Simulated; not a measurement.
Runs of the program on AsP. The structure is trigonal, space group R3m (No. 160). The conventional cell has a = 3.685 Å, b = 3.685 Å, c = 9.979 Å, α = 90.00°, β = 90.00°, γ = 120.00°. As (site symmetry 3m) is surrounded by 3 P at 2.45 Å. P (site symmetry 3m) is surrounded by 3 As at 2.45 Å. The cell comes from a database or a generator and needn't be the stable form of this composition.

| level | cutoff (eV) | gap on the mesh (eV) | pressure (GPa) | relaxed volume (Å³/atom) |
| --- | --- | --- | --- | --- |
| r2SCAN | 500 | none | 0.0 | 19.83 |
| PBE | 420 | none | 0.0 | 19.66 |
| LDA | 420 | none | 0.0 | (b) |
| revPBE | 420 | none | 0.0 | 20.71 |
| PBEsol | 420 | none | 0.0 | (a) |

Alike in all rows: task relaxation of cell and atoms; potentials or basis built-in PAW; no spin polarisation; cell relaxed; k mesh 9 × 9 × 9; smearing fermi-dirac 0.05 eV.

Task: Fill in the values left out.

Result: (a) 18.26; (b) 17.92.

Caveats: the plane-wave basis is chosen anew once the cell has moved, so the energies of steps on either side of that aren't comparable; the PAW data sets come from PBE, with cores solved anew for the run's functional, which leaves a small shift of forces and pressure (some runs).

A k mesh can miss the band edges, and the runs leave out spin-orbit coupling on As.

A gap of «none» marks a metal or a gap under the smearing width.

Wall times with 2 atoms in the input: PBEsol cell relaxation, 19 s; PBE cell relaxation, 20 s; LDA cell relaxation, 22 s; revPBE cell relaxation, 51 s; r2SCAN cell relaxation, 98 s. They ran on 2 threads of AMD EPYC 7R43 (Zen 3). Each time covers all that its run computed. The hosts were shared with other jobs. The program was a development build.
